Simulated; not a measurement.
**K2Se under changes of volume**

One of the cells (37.690 Å³/atom); the others are scaled copies at fixed shape and fractional positions:

```
Se K
1.0
     0.00000    3.83800    3.83800
     3.83800    0.00000    3.83800
     3.83800    3.83800    0.00000
Se K
1 2
Direct
  0.00000 0.00000 0.00000
  0.75000 0.75000 0.75000
  0.25000 0.25000 0.25000
```

* Program: an electronic-structure code
* Functional: PBEsol
* Potentials or basis: all-electron LAPW, scalar-relativistic
* Cutoff: 115 eV (chosen from the basis error)
* Basis error allowed: 0.002 eV/atom
* k mesh: 6 × 6 × 6
* Occupations: fermi-dirac, width 0.05 eV
* Spin: no spin polarisation

| volume (Å³/atom) | energy over the lowest point (meV/atom) | pressure (GPa) | gap on the mesh (eV) |
| --- | --- | --- | --- |
| 35.428 | ? | ? | ? |
| 36.182 | 0.41 | 0.3 | 2.14 |
| 36.936 | 0.00 | -0.1 | 2.10 |
| 37.690 | 1.21 | -0.4 | 2.06 |
| 38.444 | 3.88 | -0.7 | 2.02 |
| 39.197 | 7.88 | -1.0 | 1.98 |
| 39.951 | 13.05 | -1.2 | 1.94 |

**Question.** What does the run at 35.428 Å³/atom give?

**Answer.** Energy over the lowest point 2.66 meV/atom; pressure 0.7 GPa; gap on the mesh 2.18 eV.

Worked out: A Birch-Murnaghan fit of order 3 (a polynomial in V^(-2/3)) to the other rows has its minimum at 36.74 Å³/atom with B0 = V·E''(V) = 17.3 GPa and B' = 4.2. It gives 2.63 meV/atom at 35.428 Å³/atom, against the run's 2.66, and -dE/dV = 0.7 GPa, against 0.7. A straight line through the other rows of the gap, of slope -2.02 eV per unit of ln V, extrapolates to 2.18 eV, against the run's 2.18.

Energies are extrapolated to zero smearing.

A mesh can miss the band edges. Spin-orbit coupling on Se is left out.

Run times: 7 timed runs behind this (PBEsol single point; inputs of 3 atoms) needed 1.9 to 2.1 s of wall time each (median 2 s), on 2 threads of Arm Neoverse V2. Launch command: `dft run input.yaml --threads 2 --pin off --max-ram 6144MiB --backend cpu --events-out ev --progress --plain --runs-dir out`. The hosts were shared, so the times are rough. The program was a development build.
